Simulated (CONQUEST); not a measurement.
# InAs under changes of volume

One of the cells (28.529 Å³/atom); the others are scaled copies at fixed shape and fractional positions:

```
In As
1.0
     4.31140    0.00000    0.00000
     0.00000    7.08879    0.00000
     0.00000    0.00000    7.46756
In As
4 4
Direct
  0.00000 0.00059 0.66667
  0.50000 0.00059 0.16667
  0.00000 0.50059 0.33333
  0.50000 0.50059 0.83333
  0.00000 0.37491 0.66667
  0.50000 0.37491 0.16667
  0.00000 0.87491 0.33333
  0.50000 0.87491 0.83333
```

Measurements of this composition are mostly on another form, of space group No. 216.

- Program: CONQUEST 1.3
- Functional: PBEsol
- Potentials or basis: PseudoDojo NC PBEsol, DZP, grid of 48 × 72 × 72 points
- k mesh: 6 × 4 × 4
- Occupations: fermi-dirac, width 0.05 eV
- Spin: no spin polarisation

```csv
volume (Å³/atom),energy over the lowest point (meV/atom),pressure (GPa),largest force (eV/Å)
26.817,18.72,3.9,0.030
27.387,7.68,2.3,0.024
27.958,?,?,?
28.529,0.00,-0.1,0.013
29.099,2.51,-1.2,0.015
29.670,8.46,-2.2,0.008
30.240,17.57,-2.9,0.005
```

Task: What does the run at 27.958 Å³/atom give?

Result: Energy over the lowest point 1.66 meV/atom; pressure 1.0 GPa; largest force 0.018 eV/Å.

Worked out: A Birch-Murnaghan fit of order 3 (a polynomial in V^(-2/3)) to the other rows has its minimum at 28.46 Å³/atom with B0 = V·E''(V) = 57 GPa and B' = 4.9 at fixed shape and positions, which overstates the stiffness. It gives 1.60 meV/atom at 27.958 Å³/atom, against the run's 1.66, and -dE/dV = 1.0 GPa, against 1.0.

Energies are extrapolated to zero smearing.

Caveats: the basis of atomic orbitals isn't converged, which shifts pressures, moduli and gaps.

Cost: 7 timed runs behind this (PBEsol equation of state) took 2 to 2.5 min of wall time each (median 2.4 min), on one thread of Intel Xeon Platinum 8375C (Ice Lake). Launch command: `Conquest`. The hosts were shared, so the times are rough.
